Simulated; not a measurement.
## GaP: energy along a strain

GaP, F-43m, a = 5.505 Å. The program: PBE, PAW, 420 eV, Γ-centred 8×8×8 mesh on 2 atoms, Gaussian smearing 0.05 eV; no spin polarisation. Cell vectors (Å): 0.000 2.753 2.753; 2.753 0.000 2.753; 2.753 2.753 0.000. The cell is strained by x per cent times the pattern (0 0 0 1 0 0) in the order xx yy zz yz xz xy (engineering shears), with fractional coordinates held. y is the free energy over the start, V0 = 20.854 Å³/atom. Symmetry makes y even in x.

```
x (%) y (meV/atom)
-6.00             ?
-3.00          4.87
 0.00          0.00
 0.75          0.30
 1.50          1.22
 2.25          2.74
 3.75          7.61
 4.50         10.97
 5.25         14.94
```

Q: Fit y = c2 x² + c4 x⁴ to the other rows, get the stiffness along the pattern, and predict the missing energy.

A: Least squares on the rows shown. y = 0.54064 x² + 5.1027×10⁻⁵ x⁴. The clamped-ion stiffness p·C·p = 2 × 5.406 eV × 160.2 / 20.854 Å³ = 83 GPa, which is C44 in these axes. At x = -6.00 the fit asked for gives 19.53 meV/atom. The run gave 19.53 meV/atom, the same to the digits shown.

Time and hardware: 9 of the runs behind this (PBE single point; inputs of 2 atoms) took 2.5 to 11 s of wall time each (median 7.8 s), on one thread of Intel Xeon Platinum 8259CL (Skylake/Cascade Lake). The hosts were shared, so the times are rough. The program was a development build.
